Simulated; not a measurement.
CsTaWO6 (Imma) from a database structure, relaxed with r2SCAN. The symmetry is Imma (No. 74, orthorhombic); a = 7.310 Å, b = 7.375 Å, c = 10.402 Å in the conventional setting, 15.58 Å³ an atom. Cs has 18 O at 3.21–3.75 Å; Ta has 6 O at 1.96–1.98 Å; W has 6 O at 1.90–1.92 Å; O has 2 W at 1.92 Å and 3 Cs at 3.33–3.75 Å; O has 2 Ta at 1.96 Å and 3 Cs at 3.21–3.72 Å; O has 1 W at 1.90 Å and 1 Ta at 1.98 Å and 3 Cs at 3.27–3.74 Å.

```
CELL_PARAMETERS angstrom
-3.65513 3.68752 5.20081
3.65513 -3.68752 5.20081
3.65513 3.68752 -5.20081
ATOMIC_POSITIONS crystal
Cs 0.12242 0.87242 0.25000
Cs 0.87758 0.12758 0.75000
Ta 0.00000 0.50000 0.50000
Ta 0.50000 0.50000 0.00000
W 0.50000 0.50000 0.50000
W 0.50000 0.00000 0.00000
O 0.55755 0.80755 0.75000
O 0.18654 0.43654 0.75000
O 0.55903 0.81700 0.12092
O 0.19609 0.43811 0.37908
O 0.19609 0.81700 0.75797
O 0.55903 0.43811 0.74203
O 0.44245 0.19245 0.25000
O 0.81346 0.56346 0.25000
O 0.44097 0.18300 0.87908
O 0.80391 0.56189 0.62092
O 0.80391 0.18300 0.24203
O 0.44097 0.56189 0.25797
```

3 runs of the program on this cell differ in the functional (and in the settings that go with it). Levels are in eV from each run's valence top; v1 is the last filled band, c1 the first empty one.

Run A, mean stress -1.2 GPa (compression positive):

| point | v2 | v1 | c1 | c2 |
| --- | --- | --- | --- | --- |
| Γ | -0.43 | -0.35 | 4.98 | 5.12 |
| X | -0.13 | -0.01 | 5.07 | 5.26 |
| F₂ | -0.21 | -0.04 | 5.11 | 5.26 |
| Y₀ | -0.19 | -0.01 | 5.10 | 5.25 |
| R | -0.29 | -0.12 | 5.47 | 5.56 |
| W | -0.08 | -0.08 | 5.39 | 5.39 |

Run B, mean stress -1.2 GPa (compression positive):

| point | v2 | v1 | c1 | c2 |
| --- | --- | --- | --- | --- |
| Γ | -0.44 | -0.36 | 4.22 | 4.36 |
| X | -0.13 | -0.02 | 4.31 | 4.50 |
| F₂ | -0.21 | -0.05 | 4.36 | 4.51 |
| Y₀ | -0.19 | -0.01 | 4.35 | 4.49 |
| R | -0.28 | -0.13 | 4.71 | 4.79 |
| W | -0.08 | -0.08 | 4.63 | 4.63 |

Run C, mean stress 0.0 GPa (compression positive):

| point | v2 | v1 | c1 | c2 |
| --- | --- | --- | --- | --- |
| Γ | -0.44 | -0.34 | 3.26 | 3.37 |
| X | -0.14 | -0.02 | 3.34 | 3.51 |
| F₂ | -0.20 | -0.05 | 3.38 | 3.51 |
| Y₀ | -0.18 | -0.01 | 3.38 | 3.50 |
| R | -0.27 | -0.11 | 3.70 | 3.77 |
| W | -0.07 | -0.07 | 3.63 | 3.63 |

**Question.** Match the runs to r2SCAN, HSE06, PBE0.

**Answer.** A is PBE0, B is HSE06, C is r2SCAN. In order of the gap: r2SCAN 3.26, HSE06 4.22, PBE0 4.98 eV. The stress vanishes for r2SCAN, which relaxed the cell.

(Simulation; spin polarisation is off.)

No spin-orbit coupling is included; it can move band edges with weight on the heavy atoms by tenths of an eV.

The program warns that its thresholds are loose for a hybrid's stress.

Wall times with 18 atoms in the input: PBE band structure, 23 s; r2SCAN single point, 24 s; r2SCAN relaxation, 40 s; PBE relaxation, 43 s; HSE06 single point, 3.3 min; PBE0 single point, 3.8 min. They ran on one NVIDIA H100 GPU, with 4 threads of AMD EPYC 7R13 (Zen 3). Each time covers all that its run computed. The hosts were shared, so the times are rough. The program was a development build.
